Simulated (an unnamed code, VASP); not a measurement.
VSi: VASP beside the unnamed code

```
V Si
1.0
     2.97206    0.00000    0.00000
     0.00000    2.97206    0.00000
     0.00000    0.00000    2.97206
V Si
1 1
Direct
  0.50000 0.50000 0.50000
  0.00000 0.00000 0.00000
```

Alike in both runs: functional PBE; k mesh 14 × 14 × 14; occupations gaussian, width 0.1 eV; no spin polarisation.

The unnamed code relaxed the structure, and its values are those at the end. VASP's run is a single point on that final structure, the one shown.

|  | VASP | unnamed code |
| --- | --- | --- |
| version | VASP 6.6.1 | unnamed code |
| potentials or method | VASP PAW PBE potentials, release 64 (V_sv, Si) | scalar-relativistic, plane waves, PAW |
| plane-wave cutoff (eV) | 520 | 420 |
| valence electrons in the cell | 17 | 17 |

```tsv
	VASP	unnamed code	unnamed code less VASP
gap on the k mesh at the Fermi level (eV)	none	none	-
pressure (GPa)	0.1	0.0	-0.09
```

A gap of «none» marks a metal or a gap that the smearing closes.
